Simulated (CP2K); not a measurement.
# SiC (Moissanite 3C) (F-43m) in CP2K: settings compared, part 2 of 3

CP2K 2026.2. The steps go on from the part before.

**3. Band structure, LDA**

sic_bands.inp

```
&GLOBAL
  PROJECT sic_bands
  RUN_TYPE ENERGY_FORCE
  PRINT_LEVEL LOW
&END GLOBAL
&FORCE_EVAL
  METHOD QS
  STRESS_TENSOR ANALYTICAL
  &DFT
    BASIS_SET_FILE_NAME BASIS_MOLOPT_UZH
    POTENTIAL_FILE_NAME GTH_POTENTIALS
    &MGRID
      CUTOFF 450
      REL_CUTOFF 60
      NGRIDS 5
    &END MGRID
    &QS
      METHOD GPW
      EPS_DEFAULT 1.0E-9
    &END QS
    &KPOINTS
      SCHEME MONKHORST-PACK 10 10 10
      GAMMA_CENTERED T
      SYMMETRY T
      SYMMETRY_BACKEND SPGLIB
    &END KPOINTS
    &SCF
      SCF_GUESS ATOMIC
      EPS_SCF 1.0E-6
      MAX_SCF 100
      ADDED_MOS 10
      CHOLESKY OFF
      EPS_EIGVAL 1.0E-7
      &DIAGONALIZATION ON
        ALGORITHM STANDARD
      &END DIAGONALIZATION
      &MIXING ON
        METHOD BROYDEN_MIXING
        ALPHA 0.4
        BETA 1.5
        NBUFFER 8
      &END MIXING
      &SMEAR ON
        METHOD FERMI_DIRAC
        ELECTRONIC_TEMPERATURE [K] 116.045
      &END SMEAR
    &END SCF
    &XC
      &XC_FUNCTIONAL
        &LDA_X
        &END LDA_X
        &LDA_C_PW
        &END LDA_C_PW
      &END XC_FUNCTIONAL
    &END XC
    &PRINT
      &KPOINTS ON
      &END KPOINTS
      &MULLIKEN ON
      &END MULLIKEN
      &MO ON
        ENERGIES T
        OCCUPATION_NUMBERS T
        &EACH
          QS_SCF 0
        &END EACH
        ADD_LAST NUMERIC
      &END MO
      &LOWDIN ON
      &END LOWDIN
      &HIRSHFELD ON
        SHAPE_FUNCTION DENSITY
      &END HIRSHFELD
      &BAND_STRUCTURE
        FILE_NAME bands.bs
        ADDED_MOS 6
        &KPOINT_SET
          UNITS B_VECTOR
          NPOINTS 6
          SPECIAL_POINT GAMMA 0.00000000 0.00000000 0.00000000
          SPECIAL_POINT X 0.50000000 0.00000000 0.50000000
          SPECIAL_POINT W 0.50000000 0.25000000 0.75000000
          SPECIAL_POINT K 0.37500000 0.37500000 0.75000000
          SPECIAL_POINT GAMMA 0.00000000 0.00000000 0.00000000
          SPECIAL_POINT L 0.50000000 0.50000000 0.50000000
          SPECIAL_POINT U 0.62500000 0.25000000 0.62500000
          SPECIAL_POINT W 0.50000000 0.25000000 0.75000000
          SPECIAL_POINT L 0.50000000 0.50000000 0.50000000
          SPECIAL_POINT K 0.37500000 0.37500000 0.75000000
        &END KPOINT_SET
        &KPOINT_SET
          UNITS B_VECTOR
          NPOINTS 6
          SPECIAL_POINT U 0.62500000 0.25000000 0.62500000
          SPECIAL_POINT X 0.50000000 0.00000000 0.50000000
        &END KPOINT_SET
      &END BAND_STRUCTURE
    &END PRINT
  &END DFT
  &SUBSYS
    &CELL
      A 3.0815713524 0.0000000000 0.0000000000
      B 1.5407856762 2.6687190748 0.0000000000
      C 1.5407856762 0.8895730249 2.5160924731
      PERIODIC XYZ
    &END CELL
    &COORD
      SCALED
      Si  0.0000000000 0.0000000000 0.0000000000
      C   0.7500000000 0.7500000000 0.7500000000
    &END COORD
    &KIND Si
      BASIS_SET TZVP-MOLOPT-PBE-GTH-q4
      POTENTIAL GTH-PADE-q4
    &END KIND
    &KIND C
      BASIS_SET TZVP-MOLOPT-PBE-GTH-q4
      POTENTIAL GTH-PADE-q4
    &END KIND
    &PRINT
      &ATOMIC_COORDINATES ON
      &END ATOMIC_COORDINATES
      &CELL ON
      &END CELL
    &END PRINT
  &END SUBSYS
  &PRINT
    &FORCES ON
    &END FORCES
    &STRESS_TENSOR ON
    &END STRESS_TENSOR
  &END PRINT
&END FORCE_EVAL
```

Potentials or basis: GTH_POTENTIALS Si GTH-PADE-q4, C GTH-PADE-q4; TZVP-MOLOPT-PBE-GTH basis.

The run is started by

```bash
> OMP_NUM_THREADS=2 cp2k.psmp -i sic_bands.inp -o sic_bands.out
```

sic_bands.out:

```text

 CP2K| version string:                                       CP2K version 2026.2
 CP2K| Input file name                                             sic_bands.inp

 GLOBAL| Force Environment number                                              1
 GLOBAL| Basis set file name                                    BASIS_MOLOPT_UZH
 GLOBAL| Potential file name                                      GTH_POTENTIALS
 GLOBAL| MM Potential file name                                     MM_POTENTIAL
 GLOBAL| Coordinate file name                                      __STD_INPUT__
 GLOBAL| Method name                                                        CP2K
 GLOBAL| Project name                                                  sic_bands
 GLOBAL| Run type                                                   ENERGY_FORCE
 GLOBAL| FFT library                                                       FFTW3
[... 5 lines left out ...]
 GLOBAL| Global print level                                                  LOW
 GLOBAL| Total number of message passing processes                             1
 GLOBAL| Number of threads for this process                                    2
 GLOBAL| CPU model name                                                  UNKNOWN

 CELL| Volume [angstrom^3]:                                            20.691963
 CELL| Vector a [angstrom]:       3.082     0.000     0.000   |a| =     3.081571
 CELL| Vector b [angstrom]:       1.541     2.669     0.000   |b| =     3.081571
 CELL| Vector c [angstrom]:       1.541     0.890     2.516   |c| =     3.081571
 CELL| Angle (b,c), alpha [degree]:                                    60.000000
 CELL| Angle (a,c), beta  [degree]:                                    60.000000
 CELL| Angle (a,b), gamma [degree]:                                    60.000000
 CELL| Numerically orthorhombic:                                              NO
 CELL| Periodicity                                                           XYZ

 CELL_REF| Volume [angstrom^3]:                                        20.691963
 CELL_REF| Vector a [angstrom     3.082     0.000     0.000   |a| =     3.081571
 CELL_REF| Vector b [angstrom     1.541     2.669     0.000   |b| =     3.081571
 CELL_REF| Vector c [angstrom     1.541     0.890     2.516   |c| =     3.081571
 CELL_REF| Angle (b,c), alpha [degree]:                                60.000000
 CELL_REF| Angle (a,c), beta  [degree]:                                60.000000
 CELL_REF| Angle (a,b), gamma [degree]:                                60.000000
 CELL_REF| Numerically orthorhombic:                                          NO
 CELL_REF| Periodicity                                                       XYZ
[... 10 lines left out ...]

  Total number of            - Atomic kinds:                                   2
                             - Atoms:                                          2
                             - Shell sets:                                     2
                             - Shells:                                        14
                             - Primitive Cartesian functions:                  9
                             - Cartesian basis functions:                     36
                             - Spherical basis functions:                     34

  Maximum angular momentum of- Orbital basis functions:                        2
                             - Local part of the GTH pseudopotential:          2
                             - Non-local part of the GTH pseudopotential:      2

 MODULE QUICKSTEP: ATOMIC COORDINATES IN ANGSTROM

   Atom Kind Element         X             Y             Z       Z(eff)     Mass
      1    1 Si   14      0.000000      0.000000      0.000000   4.0000  28.0855
      2    2 C     6      4.622357      2.668719      1.887069   4.0000  12.0107

 SCF PARAMETERS         Density guess:                                    ATOMIC
                        --------------------------------------------------------
[... 126 lines left out ...]
 MO|      1              -0.174849              -4.757875               2.000000
 MO|      2               0.007827               0.212989               2.000000
 MO|      3               0.248488               6.761701               2.000000
 MO|      4               0.248488               6.761704               2.000000
 MO|      5               0.490619              13.350420               0.000000
 MO|      6               0.561120              15.268860               0.000000
 MO|      7               0.561126              15.269008               0.000000
 MO|      8               0.682931              18.583504               0.000000
 MO|      9               0.906530              24.667937               0.000000
 MO|     10               0.906532              24.667987               0.000000
 MO|     11               0.954102              25.962425               0.000000
 MO|     12               1.130791              30.770382               0.000000
 MO|     13               1.165544              31.716056               0.000000
[... 263 lines left out ...]
 MO|      4               0.161731               4.400927               2.000000
 MO|      5               0.399325              10.866198               0.000000
 MO|      6               0.496329              13.505802               0.000000
 MO|      7               0.707883              19.262477               0.000000
 MO|      8               0.767813              20.893262               0.000000
 MO|      9               0.806286              21.940146               0.000000
 MO|     10               0.984920              26.801032               0.000000
 MO|     11               1.097359              29.860655               0.000000
 MO|     12               1.177999              32.054987               0.000000
 MO|     13               1.221915              33.249997               0.000000
 MO|     14               1.345990              36.626242               0.000000
 MO| Sum:                                                               8.000000
 MO| E(Fermi):            0.311811 a.u.          8.484817 eV
 MO| Band gap:            0.237594 a.u.          6.465271 eV

 [... the levels of further k-points ...]

 !-----------------------------------------------------------------------------!
                     Mulliken Population Analysis

 #  Atom  Element  Kind  Atomic population                           Net charge
       1     Si       1          3.480083                              0.519917
       2     C        2          4.519917                             -0.519917
 # Total charge                              8.000000                 -0.000000

 !-----------------------------------------------------------------------------!

 !-----------------------------------------------------------------------------!
                           Hirshfeld Charges

  #Atom  Element  Kind  Ref Charge     Population                    Net charge
      1       Si     1       4.000          3.715                         0.285
      2       C      2       4.000          4.285                        -0.285

  Total Charge                                                           -0.000
 !-----------------------------------------------------------------------------!

 LOWDIN POPULATION ANALYSIS

 #  Atom  Element  Kind  Atomic population                           Net charge
       1     Si       1          3.793603                              0.206397
       2     C        2          4.206397                             -0.206397
 # Total charge                              8.000000                 -0.000000

 KPOINTS| Band Structure Calculation
 KPOINTS| Number of k-point sets                                               2
 KPOINTS| Number of added MOs/bands                                            6
 KPOINTS| Number of k-points in set    1                                      55
 KPOINTS| In units of b-vector [2pi/Bohr]
 KPOINTS| Special point     1       GAMMA     0.000000     0.000000     0.000000
 KPOINTS| Special point     2           X     0.500000     0.000000     0.500000
 KPOINTS| Special point     3           W     0.500000     0.250000     0.750000
 KPOINTS| Special point     4           K     0.375000     0.375000     0.750000
 KPOINTS| Special point     5       GAMMA     0.000000     0.000000     0.000000
 KPOINTS| Special point     6           L     0.500000     0.500000     0.500000
 KPOINTS| Special point     7           U     0.625000     0.250000     0.625000
 KPOINTS| Special point     8           W     0.500000     0.250000     0.750000
 KPOINTS| Special point     9           L     0.500000     0.500000     0.500000
 KPOINTS| Special point    10           K     0.375000     0.375000     0.750000
 KPOINTS| Number of k-points in set    2                                       7
 KPOINTS| In units of b-vector [2pi/Bohr]
 KPOINTS| Special point     1           U     0.625000     0.250000     0.625000
 KPOINTS| Special point     2           X     0.500000     0.000000     0.500000

 ENERGY| Total FORCE_EVAL ( QS ) energy [hartree]             -9.696525324112667

 FORCES| Atomic forces [hartree/bohr]
 FORCES|   Atom     x               y               z               |f|
 FORCES|      1  1.24652554E-08 -8.39591803E-09 -5.44478853E-08   5.64840353E-08
 FORCES|      2 -1.22661178E-08  8.47968655E-09  5.45464745E-08   5.65480381E-08
 FORCES| Sum     1.99137641E-10  8.37685200E-11  9.85891937E-11
 FORCES| Total atomic force                                       2.37471670E-10

 STRESS| Analytical stress tensor [bar]
 STRESS|                        x                   y                   z
 STRESS|      x       -5.38428670385E+04  -9.02240083647E-03   8.49642972889E-02
 STRESS|      y       -9.02240083647E-03  -5.38405981222E+04  -1.36535024730E+00
 STRESS|      z        8.49642972889E-02  -1.36535024730E+00  -5.38387315174E+04
 STRESS| 1/3 Trace                                            -5.38407322260E+04
 STRESS| Determinant                                          -1.56074830470E+14

 STRESS| Eigenvectors and eigenvalues of the analytical stress tensor [bar]
 STRESS|                        1                   2                   3
 STRESS| Eigenvalues  -5.38428689819E+04  -5.38413180273E+04  -5.38380096688E+04
 STRESS|      x           0.999658022613      0.020420296676      0.016335522900
 STRESS|      y          -0.010443082044      0.884442148000     -0.466532987986
 STRESS|      z          -0.023974566986      0.466202851048      0.884352939619
```

What came out:

* Free energy: -263.8559 eV
* Pressure: -5.4 GPa
* Band gap on the k mesh: 1.52 eV, indirect (least direct gap 4.72 eV)
* Band gap along the path: 1.52 eV, indirect (least direct gap 4.72 eV)
* Mulliken charges: Si +0.52; C -0.52 e
* Hirshfeld charges: Si +0.28; C -0.28 e

Levels at the corners of the path, in eV from the valence-band top:
```
point  band 2  band 3  band 4  band 5  band 6  band 7
    Γ    0.00    0.00    0.00    7.08    7.25    7.25
    X   -7.86   -3.20   -3.20    1.52    4.25   13.92
    W   -7.07   -5.04   -4.73    5.38    9.42    9.87
    K   -7.32   -5.60   -2.61    3.21    7.84   12.06
    Γ    0.00    0.00    0.00    7.08    7.25    7.25
    L   -8.60   -1.05   -1.05    5.50    7.37    7.37
    U   -7.32   -5.60   -2.61    3.21    7.84   12.06
    W   -7.07   -5.04   -4.73    5.38    9.42    9.87
    L   -8.60   -1.05   -1.05    5.50    7.37    7.37
    K   -7.32   -5.60   -2.61    3.21    7.84   12.06
    U   -7.32   -5.60   -2.61    3.21    7.84   12.06
    X   -7.86   -3.20   -3.20    1.52    4.25   13.92
```

Caveat: Mulliken charges move with the basis; the basis of atomic orbitals isn't converged, which shifts pressures, moduli and gaps.

**4. Band structure, PBEsol**

sic_bands.inp, as its differences from that of step 3:

```diff
@@ -10,3 +10,3 @@
     BASIS_SET_FILE_NAME BASIS_MOLOPT_UZH
-    POTENTIAL_FILE_NAME GTH_POTENTIALS
+    POTENTIAL_FILE_NAME POTENTIAL_UZH
     &MGRID
@@ -18,3 +18,3 @@
       METHOD GPW
-      EPS_DEFAULT 1.0E-9
+      EPS_DEFAULT 1.0E-10
     &END QS
@@ -49,6 +49,6 @@
       &XC_FUNCTIONAL
-        &LDA_X
-        &END LDA_X
-        &LDA_C_PW
-        &END LDA_C_PW
+        &GGA_X_PBE_SOL
+        &END GGA_X_PBE_SOL
+        &GGA_C_PBE_SOL
+        &END GGA_C_PBE_SOL
       &END XC_FUNCTIONAL
@@ -68,13 +68,8 @@
       &END MO
-      &LOWDIN ON
-      &END LOWDIN
-      &HIRSHFELD ON
-        SHAPE_FUNCTION DENSITY
-      &END HIRSHFELD
       &BAND_STRUCTURE
         FILE_NAME bands.bs
-        ADDED_MOS 6
+        ADDED_MOS 2
         &KPOINT_SET
           UNITS B_VECTOR
-          NPOINTS 6
+          NPOINTS 8
           SPECIAL_POINT GAMMA 0.00000000 0.00000000 0.00000000
@@ -92,3 +87,3 @@
           UNITS B_VECTOR
-          NPOINTS 6
+          NPOINTS 8
           SPECIAL_POINT U 0.62500000 0.25000000 0.62500000
@@ -101,5 +96,4 @@
     &CELL
-      A 3.0815713524 0.0000000000 0.0000000000
-      B 1.5407856762 2.6687190748 0.0000000000
-      C 1.5407856762 0.8895730249 2.5160924731
+      ABC 3.0815713524 3.0815713524 3.0815713524
+      ALPHA_BETA_GAMMA 60.0000000002 59.9999999998 60.0000000004
       PERIODIC XYZ
@@ -113,3 +107,3 @@
       BASIS_SET TZVP-MOLOPT-PBE-GTH-q4
-      POTENTIAL GTH-PADE-q4
+      POTENTIAL GTH-PBE-q4
     &END KIND
@@ -117,3 +111,3 @@
       BASIS_SET TZVP-MOLOPT-PBE-GTH-q4
-      POTENTIAL GTH-PADE-q4
+      POTENTIAL GTH-PBE-q4
     &END KIND
```

Potentials or basis: POTENTIAL_UZH Si GTH-PBE-q4, C GTH-PBE-q4; TZVP-MOLOPT-PBE-GTH basis.

The run is started by

```bash
> OMP_NUM_THREADS=2 cp2k.psmp -i sic_bands.inp -o sic_bands.out
```

It converged, with:

| Quantity | Value |
| --- | --- |
| Free energy | -261.9373 eV |
| Pressure | 1.7 GPa |
| Band gap on the k mesh | 1.41 eV, indirect (least direct gap 4.62 eV) |
| Band gap along the path | 1.41 eV, indirect (least direct gap 4.62 eV) |
| Mulliken charges | Si +0.38; C -0.38 e |

Levels at the corners of the path, in eV from the valence-band top:
| point | band 1 | band 2 | band 3 | band 4 | band 5 | band 6 | band 7 | band 8 | band 9 |
| --- | --- | --- | --- | --- | --- | --- | --- | --- | --- |
| Γ | -15.47 | 0.00 | 0.00 | 0.00 | 6.98 | 7.32 | 7.32 | 7.32 | 15.58 |
| X | -10.40 | -7.86 | -3.21 | -3.21 | 1.41 | 4.25 | 14.05 | 14.05 | 14.98 |
| W | -10.16 | -7.05 | -5.08 | -4.76 | 5.34 | 9.53 | 9.88 | 9.90 | 14.19 |
| K | -10.40 | -7.32 | -5.64 | -2.61 | 3.14 | 7.87 | 12.15 | 12.57 | 13.30 |
| Γ | -15.47 | 0.00 | 0.00 | 0.00 | 6.98 | 7.32 | 7.32 | 7.32 | 15.58 |
| L | -11.86 | -8.64 | -1.04 | -1.04 | 5.49 | 7.37 | 7.37 | 10.87 | 18.25 |
| U | -10.40 | -7.32 | -5.64 | -2.61 | 3.14 | 7.87 | 12.15 | 12.57 | 13.30 |
| W | -10.16 | -7.05 | -5.08 | -4.76 | 5.34 | 9.53 | 9.88 | 9.90 | 14.19 |
| L | -11.86 | -8.64 | -1.04 | -1.04 | 5.49 | 7.37 | 7.37 | 10.87 | 18.25 |
| K | -10.40 | -7.32 | -5.64 | -2.61 | 3.14 | 7.87 | 12.15 | 12.57 | 13.30 |
| U | -10.40 | -7.32 | -5.64 | -2.61 | 3.14 | 7.87 | 12.15 | 12.57 | 13.30 |
| X | -10.40 | -7.86 | -3.21 | -3.21 | 1.41 | 4.25 | 14.05 | 14.05 | 14.98 |

Caveat: Mulliken charges move with the basis; the potentials were made for another functional, which shifts forces and pressure; the basis of atomic orbitals isn't converged, which shifts pressures, moduli and gaps.

(Continued in part 3 of 3.)
